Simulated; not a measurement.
Theory: DFT PBE, scalar-relativistic, plane waves, PAW. Cutoff 420 eV, Γ-centred meshes of about 0.25 Å⁻¹ or finer for metals and 0.3 Å⁻¹ for insulators (2π included), Gaussian smearing. No spin polarisation. Cell and atoms relax within the symmetry of the start, first on a coarse mesh.

One candidate of a structure search for NbH₂ was built on the sites of a database cell of Sc2Al (P6_3/mmc), with a guessed size:

Space group P6_3/mmc (No. 194). a = 4.134 Å, b = 4.134 Å, c = 5.206 Å, α = 90.00°, β = 90.00°, γ = 120.00°
| atom | site | symmetry | x | y | z |
| --- | --- | --- | --- | --- | --- |
| Nb | 2c | -6m2 | 0.3333 | 0.6667 | 0.2500 |
| H | 2a | -3m. | 0.0000 | 0.0000 | 0.0000 |
| H | 2d | -6m2 | 0.3333 | 0.6667 | 0.7500 |

Q: What does it relax into?

A: It goes from P6_3/mmc at 12.8 Å³/atom to P6_3/mmc at 7.6 Å³/atom. Conventional cell: a = 3.252 Å, c = 4.950 Å. Nb has 3 H at 1.88 Å, 6 H at 2.25 Å and 2 H at 2.48 Å; H on a site of symmetry -3m has 6 H at 2.25 Å, 6 Nb at 2.25 Å and 2 H at 2.48 Å; around H on a site of symmetry -6m2 lie 3 Nb at 1.88 Å, 6 H at 2.25 Å and 2 Nb at 2.48 Å.

```cif
data_structure
_symmetry_space_group_name_H-M 'P6_3/mmc'
_symmetry_Int_Tables_number 194
_cell_length_a 3.2523
_cell_length_b 3.2523
_cell_length_c 4.9505
_cell_angle_alpha 90.000
_cell_angle_beta 90.000
_cell_angle_gamma 120.000
_cell_volume 45.35
loop_
_atom_site_label
_atom_site_type_symbol
_atom_site_symmetry_multiplicity
_atom_site_Wyckoff_symbol
_atom_site_fract_x
_atom_site_fract_y
_atom_site_fract_z
_atom_site_occupancy
Nb1 Nb 2 c 0.33333 0.66667 0.25000 1
H1 H 2 a 0.00000 0.00000 0.00000 1
H2 H 2 d 0.33333 0.66667 0.75000 1
```

Q: Compare it with the best structure found for NbH₂ at this level.

A: It lies 209 meV/atom above the lowest cell, into which a cell as deposited in COD also relaxes. That cell is of the fluorite type. Space group Fm-3m (No. 225), cubic, a = 4.560 Å. Around Nb lie 8 H at 1.97 Å; H is surrounded by 4 Nb at 1.97 Å and 6 H at 2.28 Å. Counting H atoms around Nb (those within 1.25 times the shortest such distance or 1.15 times the sum of covalent radii, 1.27 where that leaves under three; a plus sign parts nearer from farther groups), the guess's end has Nb 3+6 and the lowest cell has Nb 8. The lowest cell has 7.9 Å³/atom and no gap on its mesh; the guess's end has none either.

With hydrogen, zero-point motion can shift such differences by 10 meV/atom or more. Trial moments fell under 0.15 μB along the way in P6_3/mmc; another start might hold them. The guess's end is held by its symmetry and can be a saddle point. Forms with larger cells weren't tried and may lie lower. Some types were kept out of the candidates beforehand, so the set may lack a known form.

Wall time of the runs, where recorded: PBE single point (6 atoms), 3.4 s; PBE cell relaxation (5 runs, 3 to 6 atoms), 6 to 22 s each. They ran on one thread of AMD EPYC 7R43 (Zen 3). Launch command: `dft run input.yaml --threads 1 --pin off --max-ram 2560MiB --backend cpu --events-out ev --progress --plain --runs-dir out`. Each time covers all that its run computed. The hosts were shared with other jobs. The program was a development build.
